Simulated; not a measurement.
## Compressing NbSiAs: a fit and a missing row

NbSiAs, P4/nmm, a = 3.476 Å, c = 7.872 Å. The structure is a COD entry; whether it is the stable form wasn't checked. The program: PBEsol, PAW, 420 eV, Γ-centred 10×10×6 mesh on 6 atoms, Gaussian smearing 0.10 eV; no spin polarisation. Shape and atoms are relaxed at each volume; pressure is positive in compression.

```tsv
V (Å³/atom)	P (GPa)
13.949	?
14.424	19.27
14.900	11.78
15.375	5.41
15.851	0.00
16.326	-4.60
16.802	-8.48
17.436	-12.69
```

**Question.** Take V0 = 15.851 Å³/atom, fit the third-order Birch–Murnaghan form to the other rows, and predict the missing pressure.

**Answer.** With the Eulerian strain f = ½[(V0/V)^(2/3) − 1] and y = P/[3f(1 + 2f)^(5/2)], the form is the line y = B0 + 1.5 B0 (B0′ − 4) f. Rows (f, y): 0.03246, 169.1; 0.02106, 168.2; 0.01027, 166.9; -0.00975, 165.2; -0.01905, 163.5; -0.03078, 161.1. Means f = 0.0007017, y = 165.67; Σ(Δf)² = 0.003005, ΣΔfΔy = 0.3639; the slope is their ratio. y = 165.6 + 121.1 f GPa, so B0 = 165.6 GPa and B0′ = 4 + 2 × (121.1)/(3 × 165.6) = 4.49. At V = 13.949, f = 0.04448, y = 170.99 and P = 28.23 GPa. The run gave 28.07 GPa, so the fit is 0.16 GPa too high, a small miss on the scale of the series.

Wall times with 6 atoms in the input, where recorded: PBEsol fixed-volume relaxation (7 runs), 52 to 68 s each; PBEsol cell relaxation, 78 s. They ran on one thread of Arm Neoverse V2. This isn't a like-for-like benchmark. The hosts were shared, and the program was a development build.
